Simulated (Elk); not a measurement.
# KBr under changes of volume

One of the cells (33.716 Å³/atom); the others are scaled copies at fixed shape and fractional positions:

```
Br K
1.0
     4.07028    0.00000    0.00000
     0.00000    4.07028    0.00000
     0.00000    0.00000    4.07028
Br K
1 1
Direct
  0.50000 0.50000 0.50000
  0.00000 0.00000 0.00000
```

Measurements of this composition are mostly on another form, of space group No. 225.

```yaml
Program: Elk 11.2.3 (patched build)
Functional: PBE
Potentials_or_basis: APW+lo converged
rgkmax: 10
k_mesh: 7 × 7 × 7
Occupations: fermi-dirac, width 0.05 eV
Spin: no spin polarisation
```

```tsv
volume (Å³/atom)	energy over the lowest point (meV/atom)	gap on the mesh (eV)
31.072	5.35	4.09
31.733	1.87	4.02
32.394	0.00	3.95
33.716	0.39	3.83
34.378	2.35	3.77
35.039	?	?
```

Task: What does the run at 35.039 Å³/atom give?

Result: Energy over the lowest point 5.32 meV/atom; gap on the mesh 3.72 eV.

Worked out: A Birch-Murnaghan fit of order 3 (a polynomial in V^(-2/3)) to the other rows has its minimum at 32.94 Å³/atom with B0 = V·E''(V) = 15.6 GPa and B' = 4.9. It gives 5.31 meV/atom at 35.039 Å³/atom, against the run's 5.32. A straight line through the other rows of the gap, of slope -3.15 eV per unit of ln V, extrapolates to 3.71 eV, against the run's 3.72.

Energies are extrapolated to zero smearing.

Caveats: an odd mesh through Γ misses points on the zone boundary, where band edges often lie. Spin-orbit coupling on Br is left out.

Timing: 6 timed runs behind this (PBE equation of state; inputs of 2 atoms) needed 19 to 23 s of wall time each (median 21 s), on 4 threads of Arm Neoverse V2. Launch command: `OMP_NUM_THREADS=4 elk`. The hosts were shared, so the times are rough.
